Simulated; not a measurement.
Predict the output of the script below (unnamed code's Python interface).

Script `ceru3c.py`:
```python
# -*- coding: utf-8 -*-
"""Chain to YAML and back, for CeRu3C."""

from pathlib import Path

import dft

cell = (
    dft.Lattice.of((4.15944336, 0.0, 0.0), (0.0, 4.15944336, 0.0), (0.0, 0.0, 4.15944336))
    .atom("Ce", (0.5, 0.5, 0.5))
    .atom("Ru", (0.5, 0.0, 0.0))
    .atom("Ru", (0.0, 0.5, 0.0))
    .atom("Ru", (0.0, 0.0, 0.5))
    .atom("C", (0.0, 0.0, 0.0))
    .moments(Ce=0.7)
)

job = (
    cell.calculation()
    .functional("PBEsol")
    .basis(450)  # a bare number is in eV
    .kpoints(6, 6, 6)
    .occupations("Marzari-Vanderbilt", width=0.1)  # the run then minimises F = E - TS
    .spin("collinear")
    .relax(cell=True, pressure=0)  # relax until the tolerances are met
)
Path("written.yaml").write_text(job.to_yaml())
back = dft.Calculation.from_yaml("written.yaml")
print(back.to_python())
print("same input:", back.to_yaml() == job.to_yaml())
```

```console
$ python ceru3c.py
(
    az.Lattice.of(((4.15944336, 0.0, 0.0), (0.0, 4.15944336, 0.0), (0.0, 0.0, 4.15944336)))
    .atom("Ce", (0.5, 0.5, 0.5))
    .atom("Ru", (0.5, 0.0, 0.0))
    .atom("Ru", (0.0, 0.5, 0.0))
    .atom("Ru", (0.0, 0.0, 0.5))
    .atom("C", (0.0, 0.0, 0.0))
    .moments({"Ce": 0.7})
    .calculation()
    .basis(cutoff=450.0)
    .kpoints(6, 6, 6)
    .functional("pbesol")
    .spin("collinear")
    .occupations(method="cold", width=0.1)
    .relax(cell=True, pressure=0.0)
)

same input: True
```

File `written.yaml` afterwards:
```yaml
crystal:
  lattice:
    - [4.15944336, 0.0, 0.0]
    - [0.0, 4.15944336, 0.0]
    - [0.0, 0.0, 4.15944336]
  atoms:
    - { symbol: Ce, position: [0.5, 0.5, 0.5] }
    - { symbol: Ru, position: [0.5, 0.0, 0.0] }
    - { symbol: Ru, position: [0.0, 0.5, 0.0] }
    - { symbol: Ru, position: [0.0, 0.0, 0.5] }
    - { symbol: C, position: [0.0, 0.0, 0.0] }
basis:
  ecutwfc: 450.0
kpoints:
  mp_grid:
    grid: [6, 6, 6]
hamiltonian:
  xc: pbesol
magnetization:
  spin_polarized: true
  per_species:
    Ce: 0.7
scf:
  occupations:
    method: cold
    width: 0.1
relax:
  cell:
    p_target: 0.0
```

The input is only written out: it wasn't run, and its settings aren't tested. The structure comes from a database and needn't be a stable phase.

(A comment or docstring line of the script was reworded after the run, the code is as it ran.)

Time and hardware: the run behind this (5 atoms in its input) took 0.4 s of wall time on one thread of Intel Xeon Platinum 8375C (Ice Lake). The host was shared, and the program was a development build.
